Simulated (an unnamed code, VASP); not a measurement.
Given: the input of a run of the unnamed code on BAs.

input.yaml

```yaml
crystal:
  lattice:
    - [0.0, 2.3885, 2.3885]
    - [2.3885, 0.0, 2.3885]
    - [2.3885, 2.3885, 0.0]
  atoms:
    - { symbol: As, position: [0.75, 0.75, 0.75] }
    - { symbol: B, position: [0.0, 0.0, 0.0] }
hamiltonian:
  xc: pbe
  pseudopotentials: { kind: paw }
kpoints:
  mp_grid: { grid: [10, 10, 10] }
scf:
  occupations: { method: fermi_dirac, width: 0.05 }
output:
  forces: true
  stress: true
  eigenvalues: true
```

Potentials or basis: unnamed-code PAW.

Run with:

```sh
$ dft run input.yaml --threads 1 --pin off --max-ram 3584MiB --backend cpu --events-out ev --progress --plain --runs-dir out
```

Task: Set up the same calculation for VASP 6.6.1. Potentials there: VASP PAW PBE potentials, release 64 (As, B).

Result: As run (the cutoff follows the program's own potentials):

The input INCAR:

```
SYSTEM = BAs
PREC = Accurate
ENCUT = 520
EDIFF = 1E-7
ISMEAR = -1
SIGMA = 0.05
LREAL = .FALSE.
LASPH = .TRUE.
NELM = 100
ALGO = Normal
ISIF = 2
LWAVE = .FALSE.
LCHARG = .FALSE.
GGA = PE
NBANDS = 11
```

File KPOINTS:

```
regular mesh
0
G
  10 10 10
  0 0 0
```

File POSCAR:

```
BAs
1.0
    0.0000000000      2.3885000000      2.3885000000
    2.3885000000      0.0000000000      2.3885000000
    2.3885000000      2.3885000000      0.0000000000
As B
1 1
Direct
    0.7500000000      0.7500000000      0.7500000000
    0.0000000000      0.0000000000      0.0000000000
```

Potentials or basis: VASP PAW PBE potentials, release 64 (As, B).

The run is started by

```sh
$ cat potpaw_PBE.64/As/POTCAR potpaw_PBE.64/B/POTCAR > POTCAR
$ mpirun -np 1 vasp_std > vasp.out
```

Both were run:

|  | VASP | unnamed code | unnamed code less VASP |
| --- | --- | --- | --- |
| gap on the k mesh at the Fermi level (eV) | 1.18 | 1.18 | +0.009 |
| least direct gap on the mesh (eV) | 3.28 | 3.28 | +0.004 |
| pressure (GPa) | 3.4 | 2.8 | -0.66 |

With one functional, cell and mesh, what is left measures potentials, basis and numerics. The two sets of potentials don't hold the same shells in valence.

A k mesh can miss the band edges. PBE gaps usually lie below the measured ones, often by a third to a half.

How long it took:

- unnamed code: 1.4 s of wall time on 1 thread of an Intel Xeon at 2.3 GHz, started by `dft run input.yaml --threads 1 --pin off --max-ram 3584MiB --backend cpu --events-out ev --progress --plain --runs-dir out`.

Each time is that of a single run on a host shared with other jobs, which can slow it. A run may also have computed things that aren't shown. The unnamed code was a development build.
